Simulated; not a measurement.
## Relaxing BeB2

All numbers below come from an electronic-structure code, DFT PBE, scalar-relativistic, plane waves, PAW.

The start is a database structure of BeB2, space group P6/mmm (No. 191).

Input of the last, converged step (default PAW datasets):

```yaml
crystal:
  lattice:
    - [2.9296904481, 0.0, 0.0]
    - [-1.464845224, 2.5371863533, 0.0]
    - [0.0, 0.0, 2.877335]
  atoms:
    - { symbol: Be, position: [0.0, 0.0, 0.0] }
    - { symbol: B, position: [0.33333333, 0.66666667, 0.5] }
    - { symbol: B, position: [0.66666667, 0.33333333, 0.5] }
basis:
  ecutwfc: 420
kpoints:
  mp_grid: { grid: [18, 18, 16] }
hamiltonian:
  xc: pbe
scf:
  occupations: { method: gaussian, width: 0.1 }
output:
  forces: true
  stress: true
  eigenvalues: true
relax:
  adjacent_minimum: "off"
  f_tol: 0.01
  max_steps: 80
  cell: { stress_tol: 0.05 }
```

Launched as:

```bash
dft run input.yaml --threads 1 --pin off --max-ram 2560MiB --backend cpu --events-out ev --progress --plain --runs-dir out
```

Time: 16 s on 1 thread of Arm Neoverse V2, with other jobs on the host, peak memory 0.35 GiB.

End of the output:

```
SCF converged after 4 iterations
Free energy (F): -404.231525 eV
Harris-Foulkes:  -404.231525 eV  (|F-HF|=4.55e-13)
Internal energy: -404.230363 eV  (E = F + TS)
E sigma→0 (E₀):  -404.230944 eV
Entropy (-TS):   -0.001162 eV (-0.387 meV/atom)
Fermi energy:    9.567804 eV
--- Per-component energies (eV) ---
  E_band       = 28.992665
  E_kinetic    = 119.827496
  E_local      = -39.488738  (includes V_loc(G=0)·N_el)
  E_nonlocal   = 27.217850
  E_hartree    = 13.035994
  E_xc         = -84.678636
  E_vxc        = -97.971798  (∫ρ·V_xc dr)
  E_paw        = -216.640813  (= ΣΔE_a)
  E_vpaw       = -6.664127  (= ΣTr[D̂ρ^β])
  E_aug_tail   = -0.000005  (compensation charges beyond the density's cutoff)
  E_ewald      = -223.503511
  E_smearing   = -0.001162  (= −TS)
  E_closure    = 0.000000  (closes the sum)
  Σ components = -404.231525   (vs F -404.231525, Δ=0.00e0)
--- Forces (eV/Å), atoms counted from 1 ---
  atom   1  Be     0.00000000     0.00000000     0.00000000
  atom   2  B      0.00000000     0.00000000     0.00000000
  atom   3  B      0.00000000     0.00000000     0.00000000
  max |Σ_I F_I| component: 9.25e-18 eV/Å
--- Stress (GPa, compression-positive) ---
       -0.002461       0.000000       0.000000
        0.000000      -0.002461       0.000000
        0.000000       0.000000      -0.000675
  P = ⅓ Tr σ = -0.0019 GPa (-0.019 kbar)
--- Relaxed structure (4 steps of the walk, 4 accepted, 1 SCFs on fresh bases) ---
  F+E_penalty+E_count = -404.23152483 eV   max|allowed force component| = 2.776e-17 eV/Å   (the final SCF, on the basis selected at the relaxed cell)
  cell:  # Å, volume = 21.3465 Å³
    - [2.928313, 0.000000, 0.000000]
    - [-1.464156, 2.535993, 0.000000]
    - [0.000000, 0.000000, 2.874496]
  atoms:
    - { symbol: Be, position: [0.000000, 0.000000, 0.000000] }
    - { symbol: B, position: [0.333333, 0.666667, 0.5] }
    - { symbol: B, position: [0.666667, 0.333333, 0.5] }
```

Absolute energies hang on the potentials; compare differences alone.

The result has space group P6/mmm (No. 191). Around Be lie 12 B at 2.22 Å; B is coordinated by 3 B at 1.69 Å.

Against the elements it lies at 0.12 eV/atom. The zero of energy is the elements' standard structures at the same level; no fitted shifts are applied.

The k mesh leaves about 4 meV/atom of noise in metals.

Symmetry constrained the relaxation, so the result can be a saddle point.